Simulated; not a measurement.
## InSb: pressure against volume ratio

Plane-wave density functional theory, PAW datasets, Gaussian smearing 0.05 eV: equation of state, the given cell scaled in volume with shape and atoms relaxed at each volume. The results are calculated, by an electronic-structure code.

The cell before it is scaled or strained (space group Pmmn, No. 59):
```
CELL_PARAMETERS angstrom
5.68840 0.00000 0.00000
0.00000 5.75610 0.00000
0.00000 0.00000 3.25300
ATOMIC_POSITIONS crystal
In 0.00000 0.00000 0.02250
In 0.50000 0.50000 0.97750
Sb 0.50000 0.00000 0.69740
Sb 0.00000 0.50000 0.30260
```

Settings of every row: paw set soft_2; functional PBEsol; spin treatment none; moment partition spheres; spin axis none; wave cutoff 420 eV; k mesh 6x6x10; symmetry use detected.

Atom hubbard u: 0 on all atoms.

| row | volume ratio | V (Å³/atom) | pressure (GPa) | energy above given cell (meV per atom) |
| --- | --- | --- | --- | --- |
| 1 | 0.96 | 25.563 | 2.372 | 7.56 |
| 2 | 0.98 | 26.096 | 1.107 | 1.8 |
| 3 | 1 | 26.629 | ? | ? |
| 4 | 1.02 | 27.161 | -1.01 | 1.75 |
| 5 | 1.04 | 27.694 | -1.9 | 6.64 |

Question: what pressure should row 3 give?

Worked fit of pressure. Take u = (V_r/V)^(2/3) − 1 with V_r = 26.629 Å³ an atom, which is twice the finite (Eulerian) strain; such expansions in the strain, on which the Birch-Murnaghan equation of state is built, carry the rest volume and the bulk modulus. The shown rows have u = 0.02761, 0.01357, -0.0131, -0.0258. Least squares give pressure = −0.0149 + 79.477 × u + 250.8 × u² GPa; a straight line predicts inner rows, each left out in turn, worse (root mean square 0.1 against 0.0073 GPa). The rows lie off it by 0.001, -0.003, 0.003, -0.002. The pressure vanishes at u = 0.0002, or V = 26.62 Å³ an atom, and there the bulk modulus with shape and atoms relaxed is B = −V dP/dV = (2/3)(1 + u) dP/du = 53.1 GPa. The withheld row has u = 0, so the fit gives −0.0149 + 79.477 × (0) + 250.8 × (0)² = -0.015 GPa.

The calculation gave -0.013 GPa. The fit lies 0.002 GPa (15 % of the value, 0.047 % of the column's range) below it; its largest miss of a shown row is 0.003 GPa.

The other values of row 3: energy above given cell 0 meV per atom.

Wall time of the runs with 4 atoms in the input, where recorded: PBEsol fixed-volume relaxation (4 runs), 17 to 19 s each; PBEsol single point, 27 s. They ran on 4 threads of Arm Neoverse V2. Launch command: `dft run input.yaml --threads 4 --pin off --max-ram 4096MiB --backend cpu --events-out ev --progress --plain --runs-dir out`. This isn't a like-for-like benchmark. The hosts were shared, and the program was a development build.
